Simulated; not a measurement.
RbBiS₂ (R-3m), clamped-ion strain scan

These are results of an electronic-structure code, DFT LDA, scalar-relativistic, plane waves, PAW, not measurements. The runs took a 420 eV cutoff, a Γ-centred 9×9×9 mesh and Gaussian smearing (0.05 eV). Spin–orbit coupling is left out, which matters for the heavy elements here. No spin polarisation. Energies are free energies at this smearing, counted from the undisturbed cell; pressure is positive in compression.

Zero of the scan (as given, not relaxed at this level; it stands at -2.7 GPa, and it needn't be the usual structure):

```
CELL_PARAMETERS angstrom
2.07775 1.19959 7.71385
-2.07775 1.19959 7.71385
0.00000 -2.39917 7.71385
ATOMIC_POSITIONS crystal
Rb 0.50000 0.50000 0.50000
Bi 0.00000 0.00000 0.00000
S 0.73385 0.73385 0.73385
S 0.26615 0.26615 0.26615
```

The cell is strained by ε times the Voigt pattern (1, 0, 0, 0, 0, 0) (xx, yy, zz, yz, xz, xy; engineering shear) with fractional coordinates fixed.

```
      ε  ΔE (meV/atom) stress summed along the pattern (GPa, tension positive) pressure (GPa) gap on the mesh (eV)
-0.0200              ?                                                     0.88               ?                  1.25
-0.0100           -3.9                                                     1.75            -2.2                  1.25
 0.0000            0.0                                                     2.56            -2.7                  1.24
 0.0050            2.5                                                     2.95            -2.9                  1.22
 0.0150            8.5                                                     3.70            -3.3                  1.17
```

(1) Give the withheld values.

## Answers

(1) ΔE (meV/atom) at ε = -0.0200: -6.3; pressure (GPa) at ε = -0.0200: -1.7.

Run times: 5 of the runs behind this (LDA single point; inputs of 4 atoms) took 6.6 to 14 s of wall time each (median 13 s), on one thread (processor not recorded). Launch command: `dft run input.yaml --threads 1 --pin off --max-ram 1228MiB --backend cpu --events-out ev --progress --plain --runs-dir out`. The program was a development build.
